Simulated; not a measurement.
Method: DFT PBE, scalar-relativistic, plane waves, PAW. Settings: cutoff 420 eV, Γ-centred meshes spaced at most about 0.3 Å⁻¹, and about 0.25 Å⁻¹ or finer for metals (2π included), Gaussian smearing. No spin polarisation.

Each guess is relaxed in cell and atoms at zero pressure, on a coarse mesh first where it starts far from rest and then on a converged one. The steps can't lower the symmetry of the start, but it can rise. Energies are static (0 K, no zero-point motion).

Two unrelaxed guesses for In₂CuO₄:

A. (collinear spin from parallel moments)

```
In Cu O
1.0
     0.00000    4.27919    4.35162
     2.85773    0.00000    4.35162
     2.85773    4.27919    0.00000
In Cu O
2 1 4
Direct
  0.00000 0.00000 0.50000
  0.50000 0.50000 0.00000
  0.50000 0.50000 0.50000
  0.85026 0.85026 0.14974
  0.14974 0.14974 0.85026
  0.50000 0.00000 0.50000
  0.00000 0.50000 0.00000
```

B. (collinear spin from parallel moments)

```
In Cu O
1.0
     4.30599    0.00000    0.00000
     0.00000    4.30599    0.00000
     0.00000    0.00000    5.91350
In Cu O
2 1 4
Direct
  0.00000 0.50000 0.00000
  0.50000 0.00000 0.00000
  0.00000 0.00000 0.00000
  0.00000 0.50000 0.64779
  0.50000 0.00000 0.64779
  0.00000 0.50000 0.35221
  0.50000 0.00000 0.35221
```

Question: Do they relax into the same structure? If not, which is lower?

Answer: No. A ends lower, by 0.49 eV/atom. A: Fmmm at 15.2 Å³/atom → Fmmm at 15.8 Å³/atom; B: P4/mmm at 15.7 Å³/atom → P4/mmm at 22.7 Å³/atom. Counting O atoms around Cu and In (those within 1.25 times the shortest such distance or 1.15 times the sum of covalent radii; the shortest distance is added where it is long for a bond), the end of A has In 4, Cu 2 and the end of B has In 2, Cu 8 from 3.5 Å. The end of B holds O–O pairs (shortest 1.29 Å, as in superoxide); in the end of A the shortest O–O distance is 2.81 Å. End of A. Conventional cell: a = 6.208 Å, b = 6.342 Å, c = 11.212 Å. In has 4 O at 2.22 Å; around Cu lie 2 O at 1.70 Å; around O on a site of symmetry m2m lies 1 Cu at 1.70 Å; 1 more site not described. End of B. Conventional cell: a = 5.124 Å, c = 6.053 Å. In is surrounded by 2 O at 2.38 Å and 2 Cu at 2.56 Å; Cu is surrounded by 4 In at 2.56 Å; O has 1 O at 1.29 Å and 1 In at 2.38 Å.

Ends held by symmetry can be saddle points. Neither end is the lowest form computed: that has space group I4/mmm (No. 139), is reached from a cell as deposited in COD and lies 0.79 eV/atom below the better end. In such compounds of Cu a zero gap at this level may well be an artefact, since no Hubbard U is applied. In Fmmm, P4/mmm an odd number of electrons in the primitive cell allows no gap without spin; a larger cell or a magnetic state could open one. Some candidate types were left out of the draw beforehand, so a known form may be missing.
